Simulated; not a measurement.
# GeP2O7: the cost of one run

Computed with an electronic-structure code (DFT, PBE, plane-wave PAW, default files, scalar-relativistic, as far as a step names no other, unless a step's input says otherwise).

### 1 The structure to begin with

Symmetry: P-1, No. 2, triclinic system. The conventional cell has a = 4.669 Å, b = 6.736 Å, c = 7.757 Å, α = 91.53°, β = 92.89°, γ = 105.34°. Ge (site symmetry -1) has 6 O at 1.86 to 1.87 Å as nearest neighbours. Around Ge (site symmetry -1) lie 6 O at 1.86 to 1.88 Å. P (site symmetry 1) is surrounded by 4 O at 1.51 to 1.60 Å. P (site symmetry 1) has 4 O at 1.50 to 1.59 Å as nearest neighbours. O (site symmetry 1) is surrounded by 1 P at 1.51 Å and 1 Ge at 1.86 Å. O (site symmetry 1) is surrounded by 2 P at 1.59 to 1.60 Å. Around O (site symmetry 1) lie 1 P at 1.51 Å and 1 Ge at 1.87 Å. Only part of the 11 independent sites is listed.

As a file:

```cif
data_structure
_symmetry_space_group_name_H-M 'P 1'
_symmetry_Int_Tables_number 1
_cell_length_a 4.6692
_cell_length_b 6.7362
_cell_length_c 7.7572
_cell_angle_alpha 91.526
_cell_angle_beta 92.886
_cell_angle_gamma 105.340
_cell_volume 234.79
loop_
_atom_site_label
_atom_site_type_symbol
_atom_site_fract_x
_atom_site_fract_y
_atom_site_fract_z
_atom_site_occupancy
Ge1 Ge 0.50000 0.50000 0.50000 1
Ge2 Ge 0.00000 0.00000 0.00000 1
P1 P 0.88780 0.25404 0.31067 1
P2 P 0.11220 0.74596 0.68933 1
P3 P 0.47879 0.86059 0.23732 1
P4 P 0.52121 0.13941 0.76268 1
O1 O 0.20679 0.93504 0.19258 1
O2 O 0.79321 0.06496 0.80742 1
O3 O 0.15424 0.29498 0.43813 1
O4 O 0.84576 0.70502 0.56187 1
O5 O 0.69498 0.03322 0.36245 1
O6 O 0.30502 0.96678 0.63755 1
O7 O 0.30029 0.59558 0.67454 1
O8 O 0.69971 0.40442 0.32546 1
O9 O 0.61504 0.32882 0.65876 1
O10 O 0.38496 0.67118 0.34124 1
O11 O 0.04255 0.76667 0.87711 1
O12 O 0.95745 0.23333 0.12289 1
O13 O 0.35204 0.16724 0.91922 1
O14 O 0.64796 0.83276 0.08078 1
```

### 2 Single point at the given positions

input.yaml

```yaml
crystal:
  lattice:
    - [4.6691582143, 0.0, 0.0]
    - [-1.782004027, 6.4961847009, 0.0]
    - [-0.39059329, -0.3212917854, 7.7407352509]
  atoms:
    - { symbol: Ge, position: [0.5, 0.5, 0.5] }
    - { symbol: Ge, position: [0.0, 0.0, 0.0] }
    - { symbol: P, position: [0.88779733, 0.25403945, 0.31066606] }
    - { symbol: P, position: [0.11220267, 0.74596055, 0.68933394] }
    - { symbol: P, position: [0.4787908, 0.86059418, 0.2373239] }
    - { symbol: P, position: [0.5212092, 0.13940582, 0.7626761] }
    - { symbol: O, position: [0.20679274, 0.93503941, 0.19257554] }
    - { symbol: O, position: [0.79320726, 0.06496059, 0.80742446] }
    - { symbol: O, position: [0.15423932, 0.29497986, 0.43812973] }
    - { symbol: O, position: [0.84576068, 0.70502014, 0.56187027] }
    - { symbol: O, position: [0.69498402, 0.0332218, 0.36245231] }
    - { symbol: O, position: [0.30501598, 0.9667782, 0.63754769] }
    - { symbol: O, position: [0.30028732, 0.59558132, 0.67453637] }
    - { symbol: O, position: [0.69971268, 0.40441868, 0.32546363] }
    - { symbol: O, position: [0.61503702, 0.32882416, 0.65875744] }
    - { symbol: O, position: [0.38496298, 0.67117584, 0.34124256] }
    - { symbol: O, position: [0.04254889, 0.76667187, 0.87710889] }
    - { symbol: O, position: [0.95745111, 0.23332813, 0.12289111] }
    - { symbol: O, position: [0.35203652, 0.16724236, 0.91921924] }
    - { symbol: O, position: [0.64796348, 0.83275764, 0.08078076] }
kpoints:
  mp_grid: { grid: [5, 4, 3] }
scf:
  occupations: { method: fermi_dirac, width: 0.02 }
hamiltonian:
  xc: pbe
  pseudopotentials: { kind: paw }
output:
  forces: true
  stress: true
  populations: true
  efg:
    quadrupole_moments_barn: { Ge: -0.196, O: -0.02558 }
    contact_densities: true
```

Started as:

```bash
> dft run input.yaml --threads 1 --pin off --max-ram 2560MiB --backend cpu --events-out ev --progress --plain --runs-dir out
```

What time and memory should one allow on 1 thread of Arm Neoverse V1, shared host?

About 75 s, with a peak of 0.77 GiB.
